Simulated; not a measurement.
The system is TlIO3.

```xyz
5
Lattice="3.1508 1.8191 2.6554 -3.1508 1.8191 2.6554 0.0000 -3.6382 2.6554" Properties=species:S:1:pos:R:3 pbc="T T T"
Tl    0.0000    0.0000    0.0697
I     0.0000    0.0000    3.9980
O     0.0000   -1.6059    4.8517
O    -1.3907    0.8029    4.8517
O     1.3907    0.8029    4.8517
```

The cell comes from a database or a generator and needn't be the stable form of this composition.

| Item | Value |
| --- | --- |
| Program | unnamed code |
| Task | relaxation of cell and atoms |
| Functional | PBEsol |
| Dispersion | D3(BJ) |
| Potentials or basis | built-in PAW |
| Cutoff | 420 eV (not typed: the program's choice for these potentials) |
| k mesh | 6 × 6 × 6 |
| Occupations | fermi-dirac, width 0.05 eV |
| Spin | no spin polarisation |

At the start: volume 18.26 Å³/atom.

Q: How do energy, volume and symmetry change on relaxing?

A: It ends after 10 steps and the volume is 17.75 Å³/atom (-2.8 %); space group R3m (No. 160, to 0.05 Å).

Step by step:
```tsv
step	energy change (eV)	largest force (eV/Å)	volume (Å³)
1	0.0000	0.5700	91.32
2	-0.0271	0.1910	88.66
3	-0.0297	0.0894	89.31
4	-0.0308	0.0352	89.23
5	-0.0321	0.0567	89.00
6	-0.0327	0.0292	88.88
7	-0.0327	0.0010	88.88
8	-0.0269	0.0015	88.88
9	-0.0273	0.0040	88.76
10	-0.0269	0.0040	88.76
```

Final structure:
```
CELL_PARAMETERS angstrom
3.13140 1.80791 2.61300
-3.13140 1.80791 2.61300
0.00000 -3.61583 2.61300
ATOMIC_POSITIONS crystal
Tl 0.99765 0.99765 0.99765
I 0.50165 0.50165 0.50165
O 0.46379 0.46379 0.91082
O 0.46379 0.91082 0.46379
O 0.91082 0.46379 0.46379
```

Caveat: the plane-wave basis is chosen anew once the cell has moved, so the energies of steps on either side of that aren't comparable; the pressure holds a Pulay correction of +0.5 GPa for the finite cutoff; the PAW data sets come from PBE, with cores solved anew for the run's functional, which leaves a small shift of forces and pressure.

Time and hardware: the PBEsol+D3(BJ) cell relaxation behind this (5 atoms in its input) took 43 s on 2 threads of Arm Neoverse V2, with a peak memory of 0.39 GiB. Command: `dft run input.yaml --threads 2 --pin off --max-ram 5632MiB --backend cpu --events-out ev --progress --plain --runs-dir out`. The host was shared with other jobs. The program was a development build.
